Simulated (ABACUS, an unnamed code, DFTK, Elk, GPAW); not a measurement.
Ag: energy against volume and a worked fit

It takes space group Fm-3m (No. 225, cubic). Conventional cell: a = 4.085 Å, b = 4.085 Å, c = 4.085 Å, α = 90.00°, β = 90.00°, γ = 90.00°. Ag (site symmetry m-3m) has 12 Ag at 2.89 Å as nearest neighbours.

The cell was scaled at fixed shape and fractions and run with GPAW, SG15 ONCV 1.2, cutoff 1100 eV; PBE, k mesh 11 × 11 × 11 on the cell of 1 atom, fermi-dirac occupations of 0.05 eV, no spin polarisation, no spin-orbit coupling. Energies are those that the program minimises, any entropy of the smearing included. For a metal such a mesh isn't converged to the digits shown.

```csv
V (Å³/atom),energy over the lowest row (meV/atom)
16.0252,65.89
16.3662,?
16.7071,23.17
17.0481,10.72
17.3890,3.21
17.7300,0.00
18.0710,0.55
```

Problem. Fit the third-order Birch-Murnaghan form, give V0, B0 and B′, and predict the energy left open.

Solution. With y = (V0/V)^(2/3), E = E0 + (9 V0 B0/16) [(y - 1)³ B′ + (y - 1)² (6 - 4y)]. Least squares through the rows shown give V0 = 17.8458 Å³/atom, E0 = -0.21 meV, B0 = 87.85 GPa (1 eV/Å³ = 160.218 GPa) and B′ = 6.30, with a largest miss of 0.01 meV. At V = 16.3662 the form with these constants gives 41.28 meV; the run gave 41.30 meV an atom. Other set-ups at this level, from all their volumes (Å³/atom, GPa): ABACUS, PseudoDojo NC SR 0.4.1 PBE standard, plane waves: V0 17.805, B0 89.74; the unnamed code, unnamed-code PAW (earlier soft set): V0 17.808, B0 89.69; DFTK, PseudoDojo SR PBE 0.4.1 standard (PBE): V0 17.793, B0 90.05; Elk, all-electron APW+lo, large basis: V0 17.785, B0 90.35. Measured volume: 17.05 Å³/atom (arxiv:1608.01376), so the fit lies +4.7 % from it. The runs are for a static lattice.

Wall time of the PBE equation of state in the unnamed code, 5.2 s on one thread, covers all that its run computed. The hosts were shared, so times are rough. The unnamed code was a development build.
